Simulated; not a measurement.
**Cu3Ag3P2S8, one structure, two calculations**

Cell: a Materials Project structure (computed, not necessarily an observed phase).

```
Cu Ag P S
1.0
     6.26055    0.00000    0.00000
     0.05278    6.35102    0.00000
     0.04703    0.06125    7.69905
Cu Ag P S
3 3 2 8
Direct
  0.50513 0.68050 0.74971
  0.50383 0.69855 0.25137
  0.01440 0.32846 0.74987
  0.02138 0.31251 0.24471
  0.01338 0.84040 0.50425
  0.49802 0.13677 0.99550
  0.50683 0.18751 0.50546
  0.99334 0.81433 0.99578
  0.41314 0.87170 0.50341
  0.90316 0.12504 0.97933
  0.83243 0.20313 0.51839
  0.32500 0.77450 0.99938
  0.87072 0.65743 0.78230
  0.86680 0.68687 0.21972
  0.37499 0.34072 0.71972
  0.41344 0.34158 0.28111
```

Atoms are numbered from 1 in the order listed; like atoms form one site, named after its first atom.

First run. Level of theory: DFT, PBE, plane waves and PAW, scalar-relativistic, 420 eV cutoff, Γ-centred 5×5×4 k-points, Fermi–Dirac smearing 0.02 eV.

| site | atom | V_zz (10²¹ V/m²) | η |
| --- | --- | --- | --- |
| Cu1 | 1 | 2.00 | 0.98 |
| Cu3 | 3 | 2.44 | 0.90 |
| Ag4 | 4 | 4.18 | 0.55 |
| Ag5 | 5 | 4.19 | 0.09 |
| Ag6 | 6 | 3.60 | 0.36 |
| P8 | 8 | 0.67 | 0.44 |
| S9 | 9 | 17.12 | 0.07 |
| S10 | 10 | 16.64 | 0.11 |
| S11 | 11 | 18.31 | 0.15 |
| S12 | 12 | 18.04 | 0.16 |
| S13 | 13 | 16.62 | 0.13 |
| S14 | 14 | 16.77 | 0.16 |
| S15 | 15 | 16.68 | 0.10 |
| S16 | 16 | 16.86 | 0.19 |

Second run. The same atoms and settings, except that the functional is r2SCAN and the cutoff is 500 eV.

Task: What does the second run give?

Result: 

```tsv
site	atom	V_zz	η	change of V_zz
Cu1	1	2.21	0.87	+0.21
Cu3	3	2.72	0.75	+0.28
Ag4	4	4.61	0.54	+0.43
Ag5	5	4.62	0.10	+0.43
Ag6	6	3.92	0.36	+0.32
P8	8	0.69	0.44	+0.02
S9	9	17.54	0.07	+0.42
S10	10	17.08	0.11	+0.44
S11	11	18.60	0.14	+0.29
S12	12	18.39	0.15	+0.35
S13	13	17.06	0.12	+0.44
S14	14	17.19	0.15	+0.42
S15	15	17.13	0.10	+0.45
S16	16	17.28	0.18	+0.42
```

The largest change of V_zz is on S15, from 16.68 to 17.13. In per cent, |V_zz| changes by +10 to +12 on Cu, +9 to +10 on Ag, +2 on P, +2 to +3 on S (all sites that start above 0.5). The table leaves out 2 of the 16 sites, with |V_zz| up to 2.21; their tensors move by 0.28 at most along any direction. The statements above cover all sites.

For the first run: The largest force is 0.3 eV/Å, so the atoms aren't at the calculated equilibrium and relaxing them would move these values. Without spin–orbit coupling (the program notes it for Ag) the gradients can shift by some per cent, and by up to a factor of two, as the program warns.
For the second run: Without spin–orbit coupling (the program notes it for Ag) the gradients can shift by some per cent, and by up to a factor of two, as the program warns.

Cost: of two timed runs behind this (inputs of 16 atoms), the shorter took 2.5 min of wall time and the longer 4.1 min, on one thread of Intel Xeon 6975P-C (Granite Rapids). Launch command: `dft run input.yaml --threads 1 --pin off --max-ram 2560MiB --backend cpu --events-out ev --progress --plain --runs-dir out`. The hosts were shared, so the times are rough. The program was a development build.
